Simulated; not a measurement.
All numbers below come from DFT PBE, scalar-relativistic, plane waves, PAW.

Structure of Cs2TaCl6:

```xyz
9
Lattice="0.0000 5.3171 5.3171 5.3171 0.0000 5.3171 5.3171 5.3171 0.0000" Properties=species:S:1:pos:R:3 pbc="T T T"
Cs    2.6585    2.6585    2.6585
Cs    7.9756    7.9756    7.9756
Ta    0.0000    0.0000    0.0000
Cl    2.4239    5.3171    5.3171
Cl    5.3171    2.4239    5.3171
Cl    8.2102    5.3171    5.3171
Cl    5.3171    8.2102    5.3171
Cl    5.3171    5.3171    2.4239
Cl    5.3171    5.3171    8.2102
```

Cutoff 420 eV; k points 6×6×6 on the computed 9-atom cell (Γ-centred); Gaussian smearing, width 0.10 eV; no spin polarisation.

Levels along Γ–X–U | K–Γ–L–W–X, in eV from the Fermi level, sorted by energy at each point. Points in fractions of the primitive reciprocal vectors: Γ (0.000 0.000 0.000), X (0.500 0.000 0.500), U (0.625 0.250 0.625), K (0.375 0.375 0.750), L (0.500 0.500 0.500), W (0.500 0.250 0.750).
```csv
point,"k (1/Å, with 2π)",band 35,band 36,band 37,band 38,band 39,band 40,band 41
Γ,0.000,-3.53,-3.53,-0.01,-0.01,-0.01,2.28,3.04
-,0.084,-3.55,-3.53,-0.01,0.00,0.00,2.35,3.08
-,0.169,-3.59,-3.54,-0.03,0.04,0.04,2.53,3.00
-,0.253,-3.66,-3.54,-0.04,0.10,0.10,2.68,2.94
-,0.338,-3.74,-3.54,-0.06,0.17,0.17,2.55,3.21
-,0.422,-3.81,-3.54,-0.07,0.23,0.23,2.39,3.22
-,0.506,-3.87,-3.55,-0.08,0.27,0.27,2.28,3.22
X,0.591,-3.90,-3.55,-0.09,0.28,0.28,2.25,3.22
-,0.621,-3.90,-3.55,-0.08,0.28,0.28,2.25,3.22
-,0.650,-3.89,-3.55,-0.08,0.28,0.28,2.26,3.21
-,0.680,-3.88,-3.56,-0.07,0.27,0.28,2.28,3.19
-,0.710,-3.87,-3.57,-0.05,0.26,0.27,2.31,3.16
-,0.740,-3.86,-3.59,-0.04,0.24,0.26,2.35,3.14
-,0.770,-3.84,-3.60,-0.02,0.23,0.25,2.39,3.11
U,0.800,-3.82,-3.62,0.00,0.21,0.24,2.43,3.08
K,0.800,-3.82,-3.62,0.00,0.21,0.24,2.43,3.08
-,0.889,-3.76,-3.67,0.06,0.16,0.20,2.59,2.99
-,0.979,-3.71,-3.70,0.09,0.10,0.16,2.75,2.94
-,1.068,-3.69,-3.64,0.06,0.10,0.11,2.88,2.93
-,1.158,-3.63,-3.59,0.02,0.06,0.08,2.85,2.98
-,1.247,-3.58,-3.56,0.00,0.03,0.04,2.56,3.07
-,1.337,-3.54,-3.54,-0.01,0.00,0.01,2.35,3.08
Γ,1.426,-3.53,-3.53,-0.01,-0.01,-0.01,2.28,3.04
-,1.500,-3.54,-3.54,-0.01,0.00,0.00,2.33,3.07
-,1.573,-3.57,-3.56,0.00,0.02,0.02,2.47,3.14
-,1.646,-3.61,-3.58,0.01,0.05,0.05,2.69,3.08
-,1.719,-3.65,-3.61,0.02,0.08,0.08,2.96,3.02
-,1.792,-3.69,-3.64,0.03,0.10,0.10,2.98,2.98
-,1.865,-3.73,-3.67,0.04,0.12,0.12,2.96,2.96
L,1.938,-3.74,-3.67,0.04,0.13,0.13,2.95,2.95
-,1.998,-3.73,-3.68,0.05,0.13,0.14,2.91,2.95
-,2.058,-3.73,-3.68,0.06,0.12,0.15,2.82,2.96
-,2.117,-3.72,-3.69,0.07,0.11,0.18,2.71,2.98
-,2.177,-3.71,-3.69,0.08,0.11,0.22,2.61,2.99
-,2.237,-3.71,-3.70,0.09,0.10,0.25,2.53,3.01
-,2.296,-3.70,-3.70,0.09,0.09,0.27,2.48,3.02
W,2.356,-3.70,-3.70,0.09,0.09,0.28,2.46,3.02
-,2.398,-3.74,-3.66,0.05,0.13,0.28,2.44,3.03
-,2.440,-3.78,-3.63,0.01,0.17,0.28,2.41,3.07
-,2.482,-3.81,-3.60,-0.02,0.21,0.28,2.36,3.11
-,2.525,-3.85,-3.58,-0.05,0.24,0.28,2.31,3.16
-,2.567,-3.87,-3.56,-0.07,0.26,0.28,2.28,3.19
-,2.609,-3.89,-3.55,-0.08,0.28,0.28,2.25,3.21
X,2.651,-3.90,-3.55,-0.09,0.28,0.28,2.25,3.22
```

Spin-orbit coupling is left out, which matters for the bands of heavy elements. Spin polarisation was left out, and a magnetic state may lie lower.

Cost: 1 run of about 2.6 core-minutes, on Arm Neoverse V1 (shared hosts).